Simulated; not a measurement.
## CsI: short molecular dynamics at 450 K

Computed with DFT PBE, scalar-relativistic, plane waves, PAW. The runs took a 420 eV cutoff, a Γ-centred 1×1×1 mesh and Fermi–Dirac smearing (0.039 eV). The mesh is coarse. Spin–orbit coupling is left out, which matters for the heavy elements here. No spin polarisation.

16 atoms, starting at 1.01 times the perfect crystal's volume (space group Pm-3m, the cell as given, not relaxed at this level); Nosé–Hoover thermostat at 450 K, fixed cell; 96 steps of 1.5 fs. The run is short and not equilibrated.

First frame:

```
Cs I
1.0
     0.00000    0.00000    9.16374
     9.16374    0.00000    0.00000
     0.00000    9.16374    0.00000
Cs I
8 8
Direct
  0.00000 0.00000 0.00000
  0.50000 0.00000 0.00000
  0.00000 0.00000 0.50000
  0.50000 0.00000 0.50000
  0.00000 0.50000 0.00000
  0.50000 0.50000 0.00000
  0.00000 0.50000 0.50000
  0.50000 0.50000 0.50000
  0.25000 0.25000 0.25000
  0.75000 0.25000 0.25000
  0.25000 0.25000 0.75000
  0.75000 0.25000 0.75000
  0.25000 0.75000 0.25000
  0.75000 0.75000 0.25000
  0.25000 0.75000 0.75000
  0.75000 0.75000 0.75000
```

```
Mean temperature over the second half                                                                                                                                                                                        : 190 K
Mean pressure over the second half (kinetic part included)                                                                                                                                                                   : 2.0 GPa
Mean potential energy above the perfect crystal (as given, at volume ratio 1; besides heat the difference comes from the crystal's own pressure of 1.6 GPa; its own run had another smearing, without effect beside its gap) : 33 meV/atom
Drift of the conserved energy over the run                                                                                                                                                                                   : 0.003 meV/atom
Mean-square drift of Cs from first to last step (mean shift of all atoms removed)                                                                                                                                            : 0.09 Å²
Mean-square drift of I from first to last step (mean shift of all atoms removed)                                                                                                                                             : 0.09 Å²
```

Pair distribution functions g(r), second half of the run, up to half the cell's height:

```tsv
r (Å)	Cs-Cs	Cs-I	I-I
3.25	0.0	0.0	0.0
3.35	0.0	0.4	0.0
3.45	0.0	1.3	0.0
3.55	0.0	0.8	0.0
3.65	0.0	2.1	0.0
3.75	0.0	5.0	0.0
3.85	0.0	5.9	0.0
3.95	0.0	7.1	0.0
4.05	0.0	5.4	0.0
4.15	0.8	5.8	0.0
4.25	2.2	2.8	1.9
4.35	1.2	1.3	1.6
4.45	3.8	0.7	3.2
```

Along the run (potential energy from its first value; pressure with the kinetic part):

```
t (fs) T (K)  ΔE_pot (meV/atom) P (GPa)
   0.0    450                0.0      1.6
   4.5    449                0.1      1.6
   9.0    447                0.4      1.6
  13.5    443                0.8      1.6
  18.0    438                1.5      1.6
  22.5    431                2.3      1.6
  27.0    423                3.3      1.6
  31.5    413                4.5      1.7
  36.0    402                5.9      1.7
  40.5    390                7.4      1.7
  45.0    377                9.1      1.7
  49.5    363               11.0      1.7
  54.0    348               13.0      1.7
  58.5    332               15.1      1.8
  63.0    316               17.3      1.8
  67.5    299               19.5      1.8
  72.0    282               21.9      1.8
  76.5    266               24.3      1.8
  81.0    249               26.7      1.9
  85.5    233               29.0      1.9
  90.0    218               31.4      1.9
  94.5    204               33.6      1.9
  99.0    191               35.7      2.0
 103.5    179               37.7      2.0
 108.0    170               39.5      2.0
 112.5    162               41.1      2.0
 117.0    156               42.5      2.0
 121.5    153               43.6      2.1
 126.0    152               44.5      2.1
 130.5    154               45.1      2.1
 135.0    158               45.4      2.1
 139.5    164               45.4      2.1
 144.0    173               45.1      2.1
```

Wall time of the runs with 16 atoms in the input: PBE single point, 1.4 s; PBE dynamics run, 66 s. They ran on 4 threads (processor not recorded). Launch command: `dft run input.yaml --threads 4 --pin off --max-ram 5120MiB --backend cpu --events-out ev --progress --plain --runs-dir out`. The times give a sense of scale, and aren't a controlled comparison. The program was a development build.
